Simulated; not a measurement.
# CsBr: from supercell energies to defect levels (F interstitial)

Theory: DFT PBE, scalar-relativistic, plane waves, PAW. (420 eV cutoff, 2×2×2 k-mesh, Gaussian smearing of 0.01 eV, collinear spin in charge 0 alone)

Host crystal, relaxed:

```yaml
crystal:
  lattice:
    - [4.38651, 0.00000, 0.00000]
    - [0.00000, 4.38651, 0.00000]
    - [0.00000, 0.00000, 4.38651]
  atoms:
    - { symbol: Cs, position: [0.00000, 0.00000, 0.00000] }
    - { symbol: Br, position: [0.50000, 0.50000, 0.50000] }
```

The F interstitial was set at (0.000, 0.250, 0.500) of the host cell, in a supercell of 32 sites (1350 Å³), relaxed at fixed cell in each charge q. In charges 0, -1 some atom moved by up to 1.1 Å, so the relaxed defect can differ in kind from the start: near the site, 2 Cs at 2.45 Å, 2 Br at 2.45 Å became 2 Br at 2.66 Å, 2 Cs at 3.00 Å, 2 Cs at 3.02 Å (charge 0); 4 Cs at 2.83 Å, 2 Br at 3.03 Å (charge -1). The host's Kohn–Sham gap is 4.26 eV and its static dielectric constant 9.5 (mean). For each charge: the supercell's free energy over the neutral one with q electrons exchanged at the valence band top, F(q) − F(0) + qE_v; the image-charge term; and the term that aligns the potential far from the defect with the host's.

Spin-orbit coupling is left out, which matters for the bands and energies of heavy elements.

```json
{"q": "0", "F(q) − F(0) + qE_v (eV)": "0.000", "image charge (eV)": "0.000", "alignment (eV)": "0.000"}
{"q": "-1", "F(q) − F(0) + qE_v (eV)": "0.801", "image charge (eV)": "0.197", "alignment (eV)": "-0.108"}
```

Add the terms and find the levels between neighbouring charges, ε(q/q′) = [A(q′) − A(q)]/(q − q′), with and without the two corrections.

A(q): 0.000 eV for 0, 0.890 eV for -1.
```json
{"level": "(0/-1)", "corrected (eV over E_v)": "0.89", "uncorrected (eV)": "0.80"}
```

As a check, a point charge in a simple cubic cell of this volume has q²αe²/(2εL) = 0.194 q² eV (e² = 14.40 eV Å, α = 2.837, L = 11.05 Å); the shape of the real cell can change it somewhat. The term grows as q², so it pushes donor levels down and acceptor levels up. The program doubts the alignment for q = -1, so levels beside it are uncertain by about that term.

Which of these charges is lowest with the Fermi level at the valence band top, at mid-gap and at the conduction band bottom?

The line A(q) + qE_F that lies lowest gives the charge: 0 at E_F = 0.00 eV, -1 at E_F = 2.13 eV, -1 at E_F = 4.26 eV. Charges beyond those computed could lie lower near the band edges.

The neutral defect forms at -0.96 eV with atoms taken from and returned to the elements. What are the formation energies at those three Fermi levels, and what share of sites would hold the defect at 1200 K with E_F at mid-gap, if the host still stood at that temperature?

E_f = E_f(0) + A(q) + qE_F = -0.96, -2.20, -4.33 eV. With E_f this low the dilute formula fails: the defect would form in large numbers and pin the Fermi level, or these chemical potentials lie outside the host's range of stability. This is the F-rich limit; a poorer supply of F, or a competing compound of it, raises E_f. The small cell and the narrow Kohn–Sham gap leave errors of tenths of an eV or more.

Run times: 6 of the runs behind this took 3.8 s to 9.5 min of wall time each (median 12 s), on 1 to 4 threads of Arm Neoverse V2 (where recorded). For example: PBE single point (32 atoms), 14 s on 4 threads; PBE relaxation (2 runs, 33 atoms), 2.1 to 9.5 min each on 4 threads. Launch command of the longest: `dft run input.yaml --threads 4 --pin off --max-ram 6144MiB --backend cpu --events-out ev --progress --plain --runs-dir out`. This isn't a like-for-like benchmark. Some machines were shared, so the times are rough. The program was a development build.
